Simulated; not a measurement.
Input, command and steps of a relaxation.

```yaml
crystal:
  lattice:
    - [4.6104130644, 0.0, 0.0]
    - [0.0, 4.6104130644, 0.0]
    - [0.0, 0.0, 4.6104130644]
  atoms:
    - { symbol: Mn, position: [0.6383065573, 0.1383065573, 0.3616934427], spin: 2.31 }
    - { symbol: Mn, position: [0.1383065573, 0.3616934427, 0.6383065573], spin: 2.31 }
    - { symbol: Mn, position: [0.3616934427, 0.6383065573, 0.1383065573], spin: 2.31 }
    - { symbol: Mn, position: [0.8616934427, 0.8616934427, 0.8616934427], spin: 2.31 }
    - { symbol: Ge, position: [0.3435628658, 0.8435628658, 0.6564371342] }
    - { symbol: Ge, position: [0.8435628658, 0.6564371342, 0.3435628658] }
    - { symbol: Ge, position: [0.6564371342, 0.3435628658, 0.8435628658] }
    - { symbol: Ge, position: [0.1564371342, 0.1564371342, 0.1564371342] }
basis:
  ecutwfc: 420
kpoints:
  mp_grid: { grid: [8, 8, 8] }
hamiltonian:
  xc: pbe
scf:
  occupations: { method: gaussian, width: 0.1 }
output:
  forces: true
  stress: true
  eigenvalues: true
  populations: true
magnetization:
  spin_polarized: true
relax:
  adjacent_minimum: "off"
  f_tol: 0.01
  max_steps: 30
```

```bash
dft run input.yaml --threads 2 --pin off --max-ram 5120MiB --backend cpu --events-out ev --progress --plain --runs-dir out
```

Level of theory: DFT PBE, scalar-relativistic, plane waves, PAW.

The volume is held at 0.91 times that of the relaxed cell.

Of 4 frames 3 are shown, positions in Å and forces in eV/Å; the SCF threshold varies from step to step.

```xyz
8
Lattice="4.6104 0.0000 0.0000 0.0000 4.6104 0.0000 0.0000 0.0000 4.6104" Properties=species:S:1:pos:R:3:forces:R:3 pbc="T T T" step=1 free_energy_over_end_meV_per_atom=0.59
Mn    2.9429    0.6377    1.6676   -0.1072   -0.1072    0.1072
Mn    0.6377    1.6676    2.9429   -0.1072    0.1072   -0.1072
Mn    1.6676    2.9429    0.6377    0.1072   -0.1072   -0.1072
Mn    3.9728    3.9728    3.9728    0.1072    0.1072    0.1072
Ge    1.5840    3.8892    3.0264    0.0049    0.0049   -0.0049
Ge    3.8892    3.0264    1.5840    0.0049   -0.0049    0.0049
Ge    3.0264    1.5840    3.8892   -0.0049    0.0049    0.0049
Ge    0.7212    0.7212    0.7212   -0.0049   -0.0049   -0.0049
8
Lattice="4.6104 0.0000 0.0000 0.0000 4.6104 0.0000 0.0000 0.0000 4.6104" Properties=species:S:1:pos:R:3:forces:R:3 pbc="T T T" step=2 free_energy_over_end_meV_per_atom=0.09
Mn    2.9384    0.6332    1.6720   -0.0427   -0.0427    0.0427
Mn    0.6332    1.6720    2.9384   -0.0427    0.0427   -0.0427
Mn    1.6720    2.9384    0.6332    0.0427   -0.0427   -0.0427
Mn    3.9772    3.9772    3.9772    0.0427    0.0427    0.0427
Ge    1.5839    3.8891    3.0266    0.0004    0.0004   -0.0004
Ge    3.8891    3.0266    1.5839    0.0004   -0.0004    0.0004
Ge    3.0266    1.5839    3.8891   -0.0004    0.0004    0.0004
Ge    0.7214    0.7214    0.7214   -0.0004   -0.0004   -0.0004
8
Lattice="4.6104 0.0000 0.0000 0.0000 4.6104 0.0000 0.0000 0.0000 4.6104" Properties=species:S:1:pos:R:3:forces:R:3 pbc="T T T" step=4 free_energy_over_end_meV_per_atom=0.00
Mn    2.9355    0.6303    1.6750    0.0007    0.0007   -0.0007
Mn    0.6303    1.6750    2.9355    0.0007   -0.0007    0.0007
Mn    1.6750    2.9355    0.6303   -0.0007    0.0007    0.0007
Mn    3.9802    3.9802    3.9802   -0.0007   -0.0007   -0.0007
Ge    1.5836    3.8888    3.0268   -0.0004   -0.0004    0.0004
Ge    3.8888    3.0268    1.5836   -0.0004    0.0004   -0.0004
Ge    3.0268    1.5836    3.8888    0.0004   -0.0004   -0.0004
Ge    0.7216    0.7216    0.7216    0.0004    0.0004    0.0004
```

It took 4.5 min on 2 threads of Arm Neoverse V1, on a shared host, peak memory 0.77 GiB.

Only parallel moments were tried here.